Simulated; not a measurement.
## RbPbCl3, space group Pm-3m: a convergence test of the k-point mesh

Run with the program's Python interface.

Script `kconv.py`:
```python
import dft as az

rbpbcl3 = (
    az.Lattice.of((5.723076, 0.0, 0.0), (0.0, 5.723076, 0.0), (0.0, 0.0, 5.723076))
    .atom("Rb", (0.5, 0.5, 0.5))
    .atom("Pb", (0.0, 0.0, 0.0))
    .atom("Cl", (0.5, 0.0, 0.0))
    .atom("Cl", (0.0, 0.5, 0.0))
    .atom("Cl", (0.0, 0.0, 0.5))
)

calc = (
    rbpbcl3.calculation()
    .functional("lda")
    .basis(450)
    .occupations("fixed")
)

rows = []
for value in [(2, 2, 2), (3, 3, 3), (4, 4, 4), (5, 5, 5)]:
    data = calc.kpoints(mesh=value).run().report
    rows.append((value, data["free_energy_ev"] / len(data["lattice"]["sites"]), data["n_iterations"], data["n_kpoints"]))

print("        mesh   F/atom (eV)    iterations      k-points")
for row in rows:
    print(f"{str(row[0]):>12s}  {row[1]:12.5f}  {row[2]:12d}  {row[3]:12d}")

for row in rows[:-1]:
    shift = 1000 * (row[1] - rows[-1][1])
    print(f"{row[0]}: {shift:+.2f} meV/atom" + ("  (within 1 meV)" if abs(shift) < 1 else ""))
```

```console
$ python kconv.py
        mesh   F/atom (eV)    iterations      k-points
   (2, 2, 2)   -3582.31154             7             4
   (3, 3, 3)   -3582.43414             6             4
   (4, 4, 4)   -3582.41318             6            10
   (5, 5, 5)   -3582.41828             6            10
(2, 2, 2): +106.73 meV/atom
(3, 3, 3): -15.86 meV/atom
(4, 4, 4): +5.09 meV/atom
```

Caveats:
- Spin-orbit coupling, which matters for elements this heavy, is left out.
- The structure comes from a database of computed cells and needn't be a stable or known phase.
- Shifts are counted from the finest mesh, which is itself no proven limit.
- Wall time of the script: 6.6 s on 1 thread of Intel(R) Xeon(R) CPU @ 2.60GHz (Ice Lake) (shared host), peak memory 0.56 GiB.

(Lines on the test bed's own set-up are left out of the output.)
